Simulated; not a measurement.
Cells of relaxed bulk NbRh3 (Pm-3m, 14.73 Å³/atom, gap on the mesh 0.00 eV) whose upper half is shifted onto another sublattice; atoms and the cell's height are relaxed. Energies are the mean of the cell's two boundaries over the bulk on a matched mesh.

The calculation used DFT PBE, scalar-relativistic, plane waves, PAW.

Cutoff 420 eV, Gaussian smearing of 0.10 eV, energies at zero smearing, symmetry of each start kept, no spin polarisation.

| start | atoms | k mesh | boundary energy (mJ/m²) | boundary energy on a denser mesh (mJ/m²) | excess width (Å) | gap on the mesh (eV) | denser mesh |
| --- | --- | --- | --- | --- | --- | --- | --- |
| (110), shift by [0.5, 0.5, 0] of the cube | 16 | 10×6×3 | 518 | 522 | 0.04 | 0 | 16×9×6 |
| (110), shift by [0.5, 0, 0.5] of the cube | 16 | 10×6×3 | 649 | 648 | 0.05 | 0 | 16×9×6 |

Small energy differences in metals hang on the k mesh (about 10 mJ/m² or 1 to 2 meV/atom on the mesh of the relaxation).

Cost: 2 runs of about 31 core-minutes in all, on AMD EPYC 7R43 (Zen 3) (shared hosts).